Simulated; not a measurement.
**ZnCdS2: input, output and frames of a trajectory**

Level of theory: DFT PBE, scalar-relativistic, plane waves, PAW. The runs took a 420 eV cutoff, a shifted (0.5, 0.5, 0.5 steps) 2×2×2 mesh and Fermi–Dirac smearing (0.039 eV). The mesh is coarse. No spin polarisation.

16 atoms, starting at 1.01 times the perfect crystal's volume (space group P-4m2, the cell as given, not relaxed at this level); Nosé–Hoover thermostat at 450 K, fixed cell; 28 steps of 3 fs. The run is short and not equilibrated.

The run converged.

The run took 2.7 min on 4 threads of Arm Neoverse N1 (shared host), peak memory 1.1 GiB.

Command:
```bash
dft run input.yaml --threads 4 --pin off --max-ram 5120MiB --backend cpu --events-out ev --progress --plain --runs-dir out
```

Input:
```yaml
crystal:
  lattice:
    - [0.0, -7.9349834721, 0.0]
    - [7.9349834721, 0.0, 0.0]
    - [-3.967491736, 3.967491736, 5.7381174179]
  atoms:
    - { symbol: Zn, position: [0.75, 0.25, 0.5] }
    - { symbol: Zn, position: [0.25, 0.25, 0.5] }
    - { symbol: Zn, position: [0.75, 0.75, 0.5] }
    - { symbol: Zn, position: [0.25, 0.75, 0.5] }
    - { symbol: Cd, position: [0.25, 0.25, 0.0] }
    - { symbol: Cd, position: [0.75, 0.25, 0.0] }
    - { symbol: Cd, position: [0.25, 0.75, 0.0] }
    - { symbol: Cd, position: [0.75, 0.75, 0.0] }
    - { symbol: S, position: [0.63821047, 0.38821047, 0.27642094] }
    - { symbol: S, position: [0.13821047, 0.38821047, 0.27642094] }
    - { symbol: S, position: [0.63821047, 0.88821047, 0.27642094] }
    - { symbol: S, position: [0.13821047, 0.88821047, 0.27642094] }
    - { symbol: S, position: [0.61178953, 0.36178953, 0.72357906] }
    - { symbol: S, position: [0.11178953, 0.36178953, 0.72357906] }
    - { symbol: S, position: [0.61178953, 0.86178953, 0.72357906] }
    - { symbol: S, position: [0.11178953, 0.86178953, 0.72357906] }
basis:
  ecutwfc: 420
kpoints:
  mp_grid: { grid: [2, 2, 2], shift: [0.5, 0.5, 0.5] }
hamiltonian:
  xc: pbe
scf:
  occupations: { method: fermi_dirac, width: 0.0388 }
  lower_state_search: "off"
  convergence: { dr2_threshold: 1.0e-07 }
output:
  forces: true
  stress: true
md:
  timestep: 3.0
  n_steps: 28
  ensemble: nvt_nose_hoover
  temperature: 450.0
  initial_velocities: maxwell_boltzmann
  seed: 15812
```

Output (its end):
```
...
SCF converged after 7 iterations
Free energy (F): -53521.413104 eV
Harris-Foulkes:  -53521.413104 eV  (|F-HF|=9.49e-9)
Internal energy: -53521.413104 eV  (E = F + TS)
E sigma→0 (E₀):  -53521.413104 eV
Fermi energy:    7.403836 eV
--- Per-component energies (eV) ---
  E_band       = -2041.112974
  E_kinetic    = 3396.248652
  E_local      = -24439.835642  (includes V_loc(G=0)·N_el)
  E_nonlocal   = 2819.887718
  E_hartree    = 10882.703847
  E_xc         = -2031.031806
  E_vxc        = -1791.722462  (∫ρ·V_xc dr)
  E_paw        = -28449.402567  (= ΣΔE_a)
  E_vpaw       = -3791.090562  (= ΣTr[D̂ρ^β])
  E_aug_tail   = -0.001384  (compensation charges beyond the density's cutoff)
  E_ewald      = -15699.981922
  E_smearing   = -0.000000  (= −TS)
  E_closure    = -0.000000  (closes the sum)
  Σ components = -53521.413104   (vs F -53521.413104, Δ=0.00e0)
--- Forces (eV/Å), atoms counted from 1 ---
  atom   1  Zn     0.17134669     0.03004760    -0.28048834
  atom   2  Zn    -0.24128455     0.61824766    -0.04989404
  atom   3  Zn     0.45497511    -0.45204350    -0.10190570
  atom   4  Zn     0.38618654     0.12177542    -0.39067067
  atom   5  Cd    -0.60879607    -0.22557615     0.11352464
  atom   6  Cd    -0.06423601    -0.09374155    -0.10756776
  atom   7  Cd     0.43042551    -0.17381453     0.25073460
  atom   8  Cd     0.02129295     0.17912266    -0.45796217
  atom   9  S     -0.07850132     0.26064342    -0.75665706
  atom  10  S      0.14155587     0.45053207    -0.56379519
  atom  11  S     -0.68471812    -0.16168173    -0.54451314
  atom  12  S     -0.04080646     0.05605754    -0.29185887
  atom  13  S     -0.02922517    -0.39175236     1.03736902
  atom  14  S     -0.16538233    -0.23603901     0.02561726
  atom  15  S      0.06720320     0.20342635     1.62167317
  atom  16  S      0.23998093    -0.18519987     0.49639951
  max |Σ_I F_I| component: 1.68e-5 eV/Å
--- Stress (GPa, compression-positive) ---
        0.582216       0.203492       0.241271
        0.203492       1.496912       0.017294
        0.241271       0.017294       0.700722
  P = ⅓ Tr σ = 0.9266 GPa (9.266 kbar)
--- MD trajectory: 28 steps, t = 0.0 → 84.0 fs ---
  final state: T = 181.5 K   F+E_penalty+E_count = -53521.41310377 eV   E_kin = 0.352003 eV
  conserved energy: peak-to-peak 2.810e-3 eV (1.756e-4 eV/atom) over 84.0 fs
```

Frames along the run (Å, eV/Å; dE is the potential energy from the first frame):

```xyz
16
Lattice="0.000 -7.935 0.000 7.935 0.000 0.000 -3.967 3.967 5.738" Properties=species:S:1:pos:R:3:forces:R:3 pbc="T T T" time_fs=0.00 dE_eV=0.0000 T_K=450
Zn    0.000   -3.967    2.869    0.000    0.000    0.000
Zn    0.000    0.000    2.869    0.000    0.000    0.000
Zn    3.967   -3.967    2.869    0.000    0.000    0.000
Zn    3.967    0.000    2.869    0.000    0.000    0.000
Cd    1.984   -1.984    0.000    0.000    0.000    0.000
Cd    1.984   -5.951    0.000    0.000    0.000    0.000
Cd    5.951   -1.984    0.000    0.000    0.000    0.000
Cd    5.951   -5.951    0.000    0.000    0.000    0.000
S     1.984   -3.967    1.586    0.000    0.000   -0.075
S     1.984    0.000    1.586    0.000    0.000   -0.075
S     5.951   -3.967    1.586    0.000    0.000   -0.075
S     5.951    0.000    1.586    0.000    0.000   -0.075
S     0.000   -1.984    4.152    0.000    0.000    0.075
S     0.000    1.984    4.152    0.000    0.000    0.075
S     3.967   -1.984    4.152    0.000    0.000    0.075
S     3.967    1.984    4.152    0.000    0.000    0.075
16
Lattice="0.000 -7.935 0.000 7.935 0.000 0.000 -3.967 3.967 5.738" Properties=species:S:1:pos:R:3:forces:R:3 pbc="T T T" time_fs=6.00 dE_eV=0.0347 T_K=432
Zn    0.005   -3.970    2.892   -0.067    0.021   -0.103
Zn    0.013   -0.005    2.862   -0.091   -0.178   -0.018
Zn    3.977   -3.958    2.844   -0.146   -0.011    0.160
Zn    3.935    0.005    2.874    0.098   -0.004    0.079
Cd    2.001   -1.990   -0.002   -0.042    0.035   -0.058
Cd    1.975   -5.963   -0.013    0.066    0.166    0.114
Cd    5.945   -1.974    0.000    0.008    0.035   -0.022
Cd    5.966   -5.946    0.004   -0.103   -0.092    0.184
S     1.972   -3.955    1.565    0.052   -0.120    0.144
S     1.983    0.012    1.555   -0.025   -0.150    0.167
S     5.934   -3.964    1.569    0.197    0.047    0.111
S     5.933   -0.002    1.595    0.049   -0.013   -0.016
S     0.005   -2.000    4.199    0.007    0.103   -0.291
S    -0.004    1.958    4.139    0.067    0.141    0.107
S     3.961   -1.978    4.204   -0.001   -0.039   -0.450
S     3.973    1.989    4.173   -0.068    0.060   -0.107
16
Lattice="0.000 -7.935 0.000 7.935 0.000 0.000 -3.967 3.967 5.738" Properties=species:S:1:pos:R:3:forces:R:3 pbc="T T T" time_fs=12.00 dE_eV=0.1512 T_K=373
Zn    0.010   -3.972    2.913   -0.103    0.039   -0.190
Zn    0.025   -0.011    2.855   -0.176   -0.322   -0.047
Zn    3.986   -3.949    2.820   -0.291   -0.035    0.305
Zn    3.904    0.010    2.880    0.196    0.006    0.145
Cd    2.017   -1.996   -0.003   -0.083    0.076   -0.117
Cd    1.966   -5.974   -0.025    0.145    0.329    0.217
Cd    5.939   -1.965   -0.001    0.018    0.066   -0.041
Cd    5.980   -5.941    0.008   -0.231   -0.179    0.377
S     1.961   -3.943    1.545    0.092   -0.241    0.355
S     1.982    0.022    1.526   -0.046   -0.300    0.401
S     5.918   -3.959    1.554    0.365    0.090    0.263
S     5.916   -0.005    1.604    0.093   -0.021    0.037
S     0.010   -2.015    4.243    0.016    0.173   -0.614
S    -0.006    1.934    4.126    0.128    0.277    0.134
S     3.954   -1.972    4.252    0.009   -0.059   -0.954
S     3.978    1.995    4.194   -0.129    0.101   -0.274
16
Lattice="0.000 -7.935 0.000 7.935 0.000 0.000 -3.967 3.967 5.738" Properties=species:S:1:pos:R:3:forces:R:3 pbc="T T T" time_fs=18.00 dE_eV=0.3098 T_K=292
Zn    0.014   -3.974    2.934   -0.119    0.052   -0.263
Zn    0.036   -0.018    2.848   -0.255   -0.424   -0.073
Zn    3.993   -3.940    2.798   -0.423   -0.068    0.428
Zn    3.873    0.015    2.886    0.292    0.026    0.196
Cd    2.034   -2.001   -0.005   -0.126    0.112   -0.172
Cd    1.957   -5.984   -0.037    0.225    0.473    0.301
Cd    5.933   -1.955   -0.001    0.032    0.091   -0.053
Cd    5.993   -5.936    0.013   -0.368   -0.253    0.560
S     1.951   -3.935    1.528    0.122   -0.348    0.526
S     1.980    0.030    1.500   -0.063   -0.428    0.598
S     5.907   -3.954    1.541    0.497    0.120    0.372
S     5.899   -0.007    1.614    0.131   -0.019    0.076
S     0.016   -2.029    4.280    0.025    0.217   -0.864
S    -0.008    1.912    4.115    0.175    0.389    0.154
S     3.947   -1.967    4.289    0.030   -0.065   -1.375
S     3.982    2.002    4.211   -0.175    0.123   -0.410
16
Lattice="0.000 -7.935 0.000 7.935 0.000 0.000 -3.967 3.967 5.738" Properties=species:S:1:pos:R:3:forces:R:3 pbc="T T T" time_fs=27.00 dE_eV=0.5085 T_K=192
Zn    0.020   -3.977    2.963   -0.122    0.063   -0.354
Zn    0.050   -0.034    2.837   -0.363   -0.493   -0.082
Zn    4.000   -3.927    2.769   -0.560   -0.121    0.552
Zn    3.831    0.022    2.898    0.428    0.070    0.242
Cd    2.058   -2.009   -0.010   -0.203    0.126   -0.228
Cd    1.946   -5.996   -0.053    0.310    0.614    0.383
Cd    5.924   -1.940   -0.002    0.063    0.114   -0.058
Cd    6.011   -5.931    0.025   -0.525   -0.334    0.755
S     1.939   -3.929    1.515    0.151   -0.449    0.655
S     1.977    0.032    1.475   -0.081   -0.523    0.754
S     5.900   -3.943    1.529    0.617    0.133    0.456
S     5.878   -0.012    1.629    0.181    0.007    0.095
S     0.025   -2.045    4.319    0.031    0.262   -1.062
S    -0.007    1.888    4.102    0.214    0.474    0.161
S     3.937   -1.961    4.316    0.058   -0.066   -1.738
S     3.984    2.015    4.229   -0.200    0.124   -0.530
16
Lattice="0.000 -7.935 0.000 7.935 0.000 0.000 -3.967 3.967 5.738" Properties=species:S:1:pos:R:3:forces:R:3 pbc="T T T" time_fs=33.00 dE_eV=0.5539 T_K=170
Zn    0.023   -3.978    2.980   -0.120    0.062   -0.407
Zn    0.057   -0.048    2.829   -0.433   -0.484   -0.054
Zn    4.000   -3.920    2.753   -0.592   -0.154    0.590
Zn    3.805    0.028    2.907    0.510    0.104    0.252
Cd    2.073   -2.014   -0.013   -0.267    0.094   -0.240
Cd    1.940   -6.002   -0.063    0.323    0.642    0.407
Cd    5.919   -1.930   -0.003    0.092    0.117   -0.050
Cd    6.021   -5.928    0.035   -0.555   -0.363    0.798
S     1.933   -3.931    1.515    0.163   -0.461    0.632
S     1.973    0.026    1.468   -0.086   -0.499    0.737
S     5.904   -3.934    1.528    0.637    0.118    0.466
S     5.865   -0.015    1.641    0.211    0.038    0.080
S     0.031   -2.052    4.330    0.027    0.289   -1.068
S    -0.003    1.879    4.096    0.216    0.465    0.150
S     3.932   -1.957    4.312    0.057   -0.074   -1.743
S     3.982    2.026    4.233   -0.183    0.107   -0.548
16
Lattice="0.000 -7.935 0.000 7.935 0.000 0.000 -3.967 3.967 5.738" Properties=species:S:1:pos:R:3:forces:R:3 pbc="T T T" time_fs=39.00 dE_eV=0.5192 T_K=190
Zn    0.025   -3.979    2.995   -0.121    0.054   -0.455
Zn    0.062   -0.064    2.820   -0.500   -0.438    0.000
Zn    3.998   -3.913    2.740   -0.566   -0.184    0.589
Zn    3.781    0.034    2.918    0.581    0.143    0.243
Cd    2.088   -2.018   -0.018   -0.339    0.032   -0.228
Cd    1.934   -6.006   -0.071    0.296    0.618    0.406
Cd    5.913   -1.919   -0.005    0.128    0.110   -0.033
Cd    6.030   -5.927    0.048   -0.512   -0.371    0.756
S     1.928   -3.938    1.521    0.169   -0.427    0.520
S     1.968    0.015    1.470   -0.084   -0.408    0.623
S     5.914   -3.924    1.531    0.604    0.086    0.443
S     5.855   -0.017    1.654    0.237    0.078    0.043
S     0.037   -2.056    4.330    0.016    0.318   -0.975
S     0.003    1.874    4.091    0.199    0.403    0.128
S     3.927   -1.955    4.288    0.034   -0.092   -1.545
S     3.979    2.037    4.232   -0.142    0.079   -0.516
16
Lattice="0.000 -7.935 0.000 7.935 0.000 0.000 -3.967 3.967 5.738" Properties=species:S:1:pos:R:3:forces:R:3 pbc="T T T" time_fs=45.00 dE_eV=0.4326 T_K=239
Zn    0.026   -3.980    3.008   -0.122    0.040   -0.498
Zn    0.064   -0.083    2.811   -0.562   -0.362    0.070
Zn    3.993   -3.907    2.730   -0.482   -0.214    0.551
Zn    3.761    0.041    2.930    0.635    0.190    0.214
Cd    2.102   -2.022   -0.023   -0.413   -0.047   -0.197
Cd    1.930   -6.008   -0.078    0.236    0.553    0.379
Cd    5.908   -1.908   -0.006    0.170    0.093   -0.004
Cd    6.037   -5.927    0.064   -0.415   -0.356    0.640
S     1.925   -3.949    1.534    0.168   -0.359    0.335
S     1.963   -0.001    1.477   -0.071   -0.268    0.430
S     5.931   -3.912    1.539    0.518    0.040    0.389
S     5.848   -0.019    1.667    0.257    0.121   -0.012
S     0.044   -2.056    4.320    0.000    0.344   -0.794
S     0.012    1.874    4.087    0.164    0.302    0.102
S     3.922   -1.953    4.248    0.000   -0.120   -1.165
S     3.974    2.050    4.225   -0.083    0.042   -0.440
16
Lattice="0.000 -7.935 0.000 7.935 0.000 0.000 -3.967 3.967 5.738" Properties=species:S:1:pos:R:3:forces:R:3 pbc="T T T" time_fs=51.00 dE_eV=0.3411 T_K=292
Zn    0.027   -3.980    3.018   -0.121    0.023   -0.530
Zn    0.063   -0.104    2.803   -0.613   -0.262    0.141
Zn    3.985   -3.901    2.723   -0.349   -0.248    0.479
Zn    3.744    0.049    2.943    0.668    0.248    0.159
Cd    2.114   -2.027   -0.029   -0.484   -0.128   -0.152
Cd    1.926   -6.008   -0.083    0.160    0.465    0.327
Cd    5.903   -1.896   -0.007    0.217    0.065    0.034
Cd    6.043   -5.928    0.081   -0.298   -0.320    0.471
S     1.924   -3.965    1.550    0.156   -0.271    0.101
S     1.957   -0.020    1.490   -0.045   -0.105    0.189
S     5.954   -3.901    1.552    0.386   -0.012    0.303
S     5.843   -0.019    1.680    0.268    0.160   -0.080
S     0.051   -2.053    4.300   -0.017    0.358   -0.541
S     0.022    1.876    4.084    0.114    0.179    0.078
S     3.917   -1.953    4.194   -0.025   -0.150   -0.651
S     3.968    2.063    4.214   -0.015   -0.002   -0.328
16
Lattice="0.000 -7.935 0.000 7.935 0.000 0.000 -3.967 3.967 5.738" Properties=species:S:1:pos:R:3:forces:R:3 pbc="T T T" time_fs=57.00 dE_eV=0.2890 T_K=326
Zn    0.027   -3.980    3.025   -0.112    0.008   -0.545
Zn    0.059   -0.126    2.795   -0.642   -0.141    0.193
Zn    3.975   -3.898    2.718   -0.183   -0.291    0.381
Zn    3.730    0.058    2.958    0.674    0.309    0.081
Cd    2.125   -2.032   -0.035   -0.545   -0.195   -0.100
Cd    1.922   -6.007   -0.088    0.084    0.366    0.256
Cd    5.899   -1.884   -0.008    0.268    0.030    0.080
Cd    6.047   -5.930    0.100   -0.191   -0.264    0.279
S     1.925   -3.984    1.567    0.129   -0.177   -0.153
S     1.950   -0.040    1.505   -0.006    0.057   -0.063
S     5.982   -3.889    1.568    0.216   -0.066    0.183
S     5.841   -0.017    1.693    0.263    0.190   -0.152
S     0.058   -2.046    4.275   -0.033    0.340   -0.238
S     0.033    1.881    4.082    0.054    0.052    0.062
S     3.912   -1.954    4.133   -0.031   -0.167   -0.075
S     3.961    2.076    4.198    0.055   -0.050   -0.189
16
Lattice="0.000 -7.935 0.000 7.935 0.000 0.000 -3.967 3.967 5.738" Properties=species:S:1:pos:R:3:forces:R:3 pbc="T T T" time_fs=66.00 dE_eV=0.3314 T_K=319
Zn    0.027   -3.981    3.031   -0.066   -0.003   -0.520
Zn    0.047   -0.162    2.785   -0.619    0.083    0.201
Zn    3.958   -3.895    2.714    0.087   -0.373    0.205
Zn    3.715    0.076    2.980    0.630    0.369   -0.069
Cd    2.139   -2.041   -0.045   -0.606   -0.254   -0.020
Cd    1.918   -6.003   -0.094   -0.002    0.214    0.133
Cd    5.895   -1.865   -0.010    0.343   -0.034    0.155
Cd    6.054   -5.934    0.131   -0.078   -0.147   -0.002
S     1.929   -4.016    1.589    0.062   -0.037   -0.502
S     1.939   -0.069    1.525    0.064    0.262   -0.386
S     6.027   -3.872    1.596   -0.086   -0.134   -0.052
S     5.843   -0.011    1.709    0.217    0.203   -0.248
S     0.067   -2.028    4.232   -0.048    0.213    0.257
S     0.052    1.889    4.081   -0.041   -0.113    0.051
S     3.903   -1.960    4.040   -0.003   -0.127    0.749
S     3.953    2.095    4.172    0.147   -0.123    0.048
16
Lattice="0.000 -7.935 0.000 7.935 0.000 0.000 -3.967 3.967 5.738" Properties=species:S:1:pos:R:3:forces:R:3 pbc="T T T" time_fs=72.00 dE_eV=0.4284 T_K=279
Zn    0.026   -3.981    3.031   -0.005    0.003   -0.464
Zn    0.034   -0.186    2.780   -0.543    0.261    0.146
Zn    3.947   -3.896    2.714    0.248   -0.429    0.086
Zn    3.710    0.090    2.996    0.567    0.353   -0.177
Cd    2.146   -2.048   -0.052   -0.625   -0.264    0.029
Cd    1.914   -6.000   -0.098   -0.036    0.113    0.050
Cd    5.893   -1.853   -0.010    0.386   -0.080    0.200
Cd    6.058   -5.938    0.152   -0.033   -0.049   -0.168
S     1.932   -4.039    1.598    0.007    0.056   -0.670
S     1.933   -0.085    1.534    0.105    0.361   -0.524
S     6.057   -3.863    1.614   -0.300   -0.162   -0.230
S     5.848   -0.004    1.716    0.155    0.182   -0.291
S     0.073   -2.013    4.206   -0.050    0.047    0.575
S     0.064    1.893    4.081   -0.097   -0.188    0.047
S     3.898   -1.965    3.985    0.027   -0.041    1.181
S     3.949    2.107    4.154    0.193   -0.163    0.211
16
Lattice="0.000 -7.935 0.000 7.935 0.000 0.000 -3.967 3.967 5.738" Properties=species:S:1:pos:R:3:forces:R:3 pbc="T T T" time_fs=78.00 dE_eV=0.5466 T_K=227
Zn    0.025   -3.982    3.029    0.078    0.016   -0.381
Zn    0.018   -0.209    2.776   -0.414    0.449    0.053
Zn    3.937   -3.899    2.713    0.375   -0.463   -0.021
Zn    3.707    0.107    3.010    0.484    0.270   -0.285
Cd    2.152   -2.056   -0.059   -0.625   -0.253    0.074
Cd    1.911   -5.996   -0.101   -0.055    0.011   -0.030
Cd    5.893   -1.840   -0.010    0.417   -0.127    0.234
Cd    6.062   -5.942    0.173   -0.002    0.061   -0.318
S     1.936   -4.061    1.600   -0.044    0.153   -0.760
S     1.928   -0.098    1.538    0.132    0.424   -0.583
S     6.085   -3.855    1.630   -0.506   -0.171   -0.403
S     5.854    0.005    1.721    0.067    0.133   -0.308
S     0.079   -1.997    4.186   -0.044   -0.169    0.847
S     0.075    1.896    4.081   -0.139   -0.229    0.040
S     3.892   -1.971    3.943    0.053    0.081    1.477
S     3.948    2.117    4.138    0.225   -0.186    0.364
16
Lattice="0.000 -7.935 0.000 7.935 0.000 0.000 -3.967 3.967 5.738" Properties=species:S:1:pos:R:3:forces:R:3 pbc="T T T" time_fs=84.00 dE_eV=0.6501 T_K=182
Zn    0.024   -3.982    3.025    0.171    0.030   -0.280
Zn    0.000   -0.230    2.771   -0.241    0.618   -0.050
Zn    3.929   -3.904    2.713    0.455   -0.452   -0.102
Zn    3.707    0.125    3.023    0.386    0.122   -0.391
Cd    2.155   -2.065   -0.066   -0.609   -0.226    0.114
Cd    1.907   -5.992   -0.105   -0.064   -0.094   -0.108
Cd    5.893   -1.828   -0.008    0.430   -0.174    0.251
Cd    6.066   -5.946    0.194    0.021    0.179   -0.458
S     1.939   -4.082    1.594   -0.079    0.261   -0.757
S     1.924   -0.106    1.535    0.142    0.451   -0.564
S     6.107   -3.849    1.642   -0.685   -0.162   -0.545
S     5.861    0.015    1.722   -0.041    0.056   -0.292
S     0.084   -1.983    4.175   -0.029   -0.392    1.037
S     0.086    1.895    4.081   -0.165   -0.236    0.026
S     3.887   -1.977    3.916    0.067    0.203    1.622
S     3.949    2.125    4.126    0.240   -0.185    0.496
```